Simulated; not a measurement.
Crystal: CuO (Tenorite).

```xyz
4
Lattice="2.3418 -1.7113 0.0000 2.3418 1.7113 0.0000 -0.8500 0.0000 5.0579" Properties=species:S:1:pos:R:3 pbc="T T T"
Cu    0.7459   -0.8557    2.5289
Cu    1.1709    0.8557    0.0000
O     1.7043    0.2793    3.7934
O     2.1293   -0.2793    1.2645
```

```yaml
Program: an electronic-structure code
Task: relaxation of cell and atoms
Functional: r2SCAN
Potentials_or_basis: built-in PAW
Cutoff: "500 eV (not typed: the program's choice for these potentials)"
k_mesh: 10 × 10 × 5
Occupations: fermi-dirac, width 0.05 eV
Spin: no spin polarisation
```

At the start: volume 10.13 Å³/atom.

Where does the relaxation end?

It ends after 13 steps and the volume is 10.73 Å³/atom (+5.9 %); space group P4_2/mmc (No. 131, to 0.05 Å).

The path:
```
step  energy change (eV)  largest force (eV/Å)  volume (Å³)
   1              0.0000                0.2855        40.54
   2             -0.0152                0.2394        40.77
   3             -0.0588                0.0518        41.29
   4             -0.0740                0.0003        42.96
   5             -0.0947                0.0611        42.99
   6             -0.0997                0.0009        42.75
   7             -0.1001                0.0009        42.77
   8             -0.1002                0.0007        42.77
   9             -0.1093                0.0003        42.77
  10             -0.1115                0.0253        42.98
  11             -0.1122                0.0002        42.92
  12             -0.1122                0.0011        42.93
  13             -0.1125                0.0011        42.93
```

Final structure:
```
CELL_PARAMETERS angstrom
2.04345 -2.04380 0.15903
2.04345 2.04380 0.15903
-0.39825 0.00000 5.10826
ATOMIC_POSITIONS crystal
Cu 0.50000 0.00000 0.50000
Cu 0.00000 0.50000 0.00000
O 0.50001 0.49999 0.75000
O 0.49999 0.50001 0.25000
```

Caveat: the plane-wave basis is chosen anew once the cell has moved, so the energies of steps on either side of that aren't comparable; the run has no spin polarisation; the PAW data sets come from PBE, with cores solved anew for the run's functional, which leaves a small shift of forces and pressure.

Run time: the r2SCAN cell relaxation behind this (4 atoms in its input) needed 2.8 min of wall time on 2 threads of Arm Neoverse V2, with a peak memory of 0.55 GiB. The command was `dft run input.yaml --threads 2 --pin off --max-ram 5632MiB --backend cpu --events-out ev --progress --plain --runs-dir out`. The host was shared, so the time is rough. The program was a development build.
